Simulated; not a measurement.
## Calculated with an electronic-structure code: HgAs₂O₆, relaxation

input.yaml:

```yaml
crystal:
  lattice:
    - [4.855423, 0.0, 0.0]
    - [-2.427712, 4.204923, 0.0]
    - [0.0, 0.0, 4.990669]
  atoms:
    - { symbol: Hg, position: [0.0, 0.0, 0.0] }
    - { symbol: As, position: [0.3333, 0.6667, 0.5] }
    - { symbol: As, position: [0.6667, 0.3333, 0.5] }
    - { symbol: O, position: [0.38, 0.0, 0.2955] }
    - { symbol: O, position: [0.0, 0.38, 0.2955] }
    - { symbol: O, position: [0.62, 0.62, 0.2955] }
    - { symbol: O, position: [0.0, 0.62, 0.7045] }
    - { symbol: O, position: [0.62, 0.0, 0.7045] }
    - { symbol: O, position: [0.38, 0.38, 0.7045] }
  symmetry: { tolerance: 0.0003 }
kpoints:
  mp_grid: { grid: [6, 6, 5], shift: [0, 0, 0] }
magnetization:
  spin_polarized: false
scf:
  occupations: { method: fermi_dirac }
  lower_state_search: "off"
hamiltonian:
  pseudopotentials: { kind: paw }
  xc: pbe
basis:
  ecutwfc: 420
  fft_grid_basis: typed
relax:
  max_steps: 60
  cell: { p_target: 0.0 }
  f_tol: 0.03
output:
  forces: true
  stress: true
  eigenvalues: true
  bader: true
  populations: true
  elf: true
  write_potential: true
  volumetric_format: npy
  dos:
    e_range: [-12, 8]
    de: 0.05
    projected: { site_lists: { As: [As], Hg: [Hg], O: [O] } }
  write_density: true
checkpoint:
  read: saved_state
```

Launch command:

```bash
dft run input.yaml --threads 2 --pin off --max-ram 3584MiB --backend cpu --events-out ev --progress --plain --runs-dir out
```

Origin of the cell: a database entry, scaled a little.

The smearing width isn't typed, so it takes its default of 0.1 eV.

The saved state is a converged single point of the same cell.

Steps («new basis» is an SCF on plane waves selected anew at the same cell):

```json
{"step": "1", "ΔF (meV/atom)": "0.0", "max force component (eV/Å)": "0.561", "P (GPa)": "10.81", "volume (Å³)": "101.89", "SCF iterations": "6", "step was": "accepted"}
{"step": "2", "ΔF (meV/atom)": "-13.4", "max force component (eV/Å)": "0.498", "P (GPa)": "2.89", "volume (Å³)": "107.35", "SCF iterations": "7", "step was": "accepted"}
{"step": "3", "ΔF (meV/atom)": "-17.6", "max force component (eV/Å)": "0.122", "P (GPa)": "0.61", "volume (Å³)": "107.67", "SCF iterations": "6", "step was": "accepted"}
{"step": "4", "ΔF (meV/atom)": "-17.9", "max force component (eV/Å)": "0.011", "P (GPa)": "0.03", "volume (Å³)": "107.67", "SCF iterations": "4", "step was": "accepted"}
{"step": "5", "ΔF (meV/atom)": "-18.0", "max force component (eV/Å)": "0.002", "P (GPa)": "-0.01", "volume (Å³)": "107.66", "SCF iterations": "5", "step was": "accepted"}
{"step": "6", "ΔF (meV/atom)": "-21.7", "max force component (eV/Å)": "0.003", "P (GPa)": "0.51", "volume (Å³)": "107.66", "SCF iterations": "7", "step was": "new basis"}
{"step": "7", "ΔF (meV/atom)": "-21.6", "max force component (eV/Å)": "0.002", "P (GPa)": "0.15", "volume (Å³)": "108.01", "SCF iterations": "4", "step was": "accepted"}
{"step": "8", "ΔF (meV/atom)": "-21.6", "max force component (eV/Å)": "0.000", "P (GPa)": "0.00", "volume (Å³)": "108.14", "SCF iterations": "5", "step was": "accepted"}
{"step": "9", "ΔF (meV/atom)": "-21.8", "max force component (eV/Å)": "0.000", "P (GPa)": "0.02", "volume (Å³)": "108.14", "SCF iterations": "6", "step was": "new basis"}
```

Step 1, with forces in eV/Å:

```xyz
9
Lattice="4.855 0.000 0.000 -2.428 4.205 0.000 0.000 0.000 4.991" Properties=species:S:1:pos:R:3:forces:R:3 pbc="T T T" step=1
Hg    0.000    0.000    0.000    0.000    0.000    0.000
As    0.000    2.803    2.495    0.000    0.000    0.000
As    2.428    1.402    2.495    0.000    0.000    0.000
O     1.845    0.000    1.475   -0.275    0.000   -0.561
O    -0.923    1.598    1.475    0.138   -0.239   -0.561
O     1.505    2.607    1.475    0.138    0.239   -0.561
O    -1.505    2.607    3.516   -0.138    0.239    0.561
O     3.010    0.000    3.516    0.275    0.000    0.561
O     0.923    1.598    3.516   -0.138   -0.239    0.561
```

Step 2, with forces in eV/Å:

```xyz
9
Lattice="4.911 0.000 0.000 -2.456 4.253 0.000 0.000 0.000 5.139" Properties=species:S:1:pos:R:3:forces:R:3 pbc="T T T" step=2
Hg    0.000    0.000    0.000    0.000    0.000    0.000
As    0.000    2.835    2.570    0.000    0.000    0.000
As    2.456    1.418    2.570    0.000    0.000    0.000
O     1.867    0.000    1.545   -0.250    0.000   -0.498
O    -0.933    1.617    1.545    0.125   -0.217   -0.498
O     1.522    2.637    1.545    0.125    0.217   -0.498
O    -1.522    2.637    3.595   -0.125    0.217    0.498
O     3.044    0.000    3.595    0.250    0.000    0.498
O     0.933    1.617    3.595   -0.125   -0.217    0.498
```

Step 3, with forces in eV/Å:

```xyz
9
Lattice="4.934 0.000 0.000 -2.467 4.273 0.000 0.000 0.000 5.107" Properties=species:S:1:pos:R:3:forces:R:3 pbc="T T T" step=3
Hg    0.000    0.000    0.000    0.000    0.000    0.000
As    0.000    2.849    2.554    0.000    0.000    0.000
As    2.467    1.424    2.554    0.000    0.000    0.000
O     1.877    0.000    1.515   -0.083    0.000   -0.122
O    -0.938    1.625    1.515    0.041   -0.072   -0.122
O     1.529    2.648    1.515    0.041    0.072   -0.122
O    -1.529    2.648    3.592   -0.041    0.072    0.122
O     3.057    0.000    3.592    0.083    0.000    0.122
O     0.938    1.625    3.592   -0.041   -0.072    0.122
```

Step 6, with forces in eV/Å:

```xyz
9
Lattice="4.940 0.000 0.000 -2.470 4.278 0.000 0.000 0.000 5.094" Properties=species:S:1:pos:R:3:forces:R:3 pbc="T T T" step=6
Hg    0.000    0.000    0.000    0.000    0.000    0.000
As    0.000    2.852    2.547    0.000    0.000    0.000
As    2.470    1.426    2.547    0.000    0.000    0.000
O     1.876    0.000    1.505   -0.003    0.000   -0.002
O    -0.938    1.625    1.505    0.001   -0.002   -0.002
O     1.532    2.654    1.505    0.001    0.002   -0.002
O    -1.532    2.654    3.589   -0.001    0.002    0.002
O     3.064    0.000    3.589    0.003    0.000    0.002
O     0.938    1.625    3.589   -0.001   -0.002    0.002
```

Step 7, with forces in eV/Å:

```xyz
9
Lattice="4.942 0.000 0.000 -2.471 4.280 0.000 0.000 0.000 5.106" Properties=species:S:1:pos:R:3:forces:R:3 pbc="T T T" step=7
Hg    0.000    0.000    0.000    0.000    0.000    0.000
As    0.000    2.853    2.553    0.000    0.000    0.000
As    2.471    1.427    2.553    0.000    0.000    0.000
O     1.876    0.000    1.511    0.002    0.000    0.002
O    -0.938    1.625    1.511   -0.001    0.001    0.002
O     1.533    2.655    1.511   -0.001   -0.001    0.002
O    -1.533    2.655    3.595    0.001   -0.001   -0.002
O     3.066    0.000    3.595   -0.002    0.000   -0.002
O     0.938    1.625    3.595    0.001    0.001   -0.002
```

Step 9, with forces in eV/Å:

```xyz
9
Lattice="4.944 0.000 0.000 -2.472 4.281 0.000 0.000 0.000 5.109" Properties=species:S:1:pos:R:3:forces:R:3 pbc="T T T" step=9
Hg    0.000    0.000    0.000    0.000    0.000    0.000
As    0.000    2.854    2.554    0.000    0.000    0.000
As    2.472    1.427    2.554    0.000    0.000    0.000
O     1.877    0.000    1.512    0.000    0.000    0.000
O    -0.939    1.626    1.512    0.000    0.000    0.000
O     1.533    2.656    1.512    0.000    0.000    0.000
O    -1.533    2.656    3.597    0.000    0.000    0.000
O     3.067    0.000    3.597    0.000    0.000    0.000
O     0.939    1.626    3.597    0.000    0.000    0.000
```

| Quantity | Value |
| --- | --- |
| Free energy lowered by | 21.8 meV/atom |
| Volume change | 6.13 % |
| Final pressure | 0.02 GPa |
| Relaxation steps listed | 9 |

Caveats: no spin-orbit coupling, though heavy elements are present; the relaxation held the start's symmetry, so the end may be a saddle point.

It ran for 80 s on 2 threads of Arm Neoverse V1, on a shared host, peak memory 0.49 GiB, from a saved density.
